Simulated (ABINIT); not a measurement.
Wanted: the native input for an ABINIT 10.8.3 (patched build) run.

```yaml
Task: single point
Functional: PBEsol
Potentials_or_basis: JTH PAW PBE v2.0
Cutoff: 544 eV
k_mesh: 5 × 5 × 5
Occupations: fermi-dirac, width 0.05 eV
Spin: no spin polarisation
Fine-grid_cutoff: 1088.46 eV
Exchange_and_correlation_inside_the_PAW_spheres: full angular mesh (pawxcdev 0, this build's default; the released program takes 1)
```

Crystal: ZrS.

```xyz
2
Lattice="0.0000 2.6250 2.6250 2.6250 0.0000 2.6250 2.6250 2.6250 0.0000" Properties=species:S:1:pos:R:3 pbc="T T T"
Zr    0.0000    0.0000    0.0000
S     2.6250    2.6250    2.6250
```

The input as run:

run.abi

```
# Pseudopotentials
pp_dirpath "./"
pseudos "Zr.GGA_PBE-JTH.xml, S.GGA_PBE-JTH.xml"

# Structure
acell 3*1.0
rprim
     0.0000000000     4.9605310771     4.9605310771
     4.9605310771     0.0000000000     4.9605310771
     4.9605310771     4.9605310771     0.0000000000
ntypat 2
znucl 40 16
natom 2
typat 1 2
xred
     0.0000000000     0.0000000000     0.0000000000
     0.5000000000     0.5000000000     0.5000000000

# Plane-wave basis
ecut 544.227725 eV
pawecutdg 40.0

# k points
kptopt 1
ngkpt 5 5 5
nshiftk 1
shiftk 0.0 0.0 0.0

# Exchange and correlation
ixc -116133

# Bands and occupations
nband 13
occopt 3
tsmear 0.00183747

# SCF cycle
nstep 100
tolvrs 1.0e-9

# Output
iomode 3
prtwf 0
prtden 0
prteig 0
prtebands 0
enunit 1
```

Potentials or basis: JTH PAW PBE v2.0.

Command:

```console
$ abinit run.abi > log 2>&1
```

It gave:

```json
{
  "Pressure": "-7.2 GPa",
  "Band gap on the k mesh": "none (metal or under the smearing width)",
  "Valence electrons inside the program's atomic spheres": "Zr 9.06; S 3.66"
}
```

Caveat: the k mesh is coarse (spacing up to 0.41 Å⁻¹), so the values aren't converged; the PAW data sets were made with another functional, which shifts forces and pressure a little.

It took 10 s on 1 thread of Arm Neoverse V1, with other jobs on the host, peak memory 0.12 GiB.
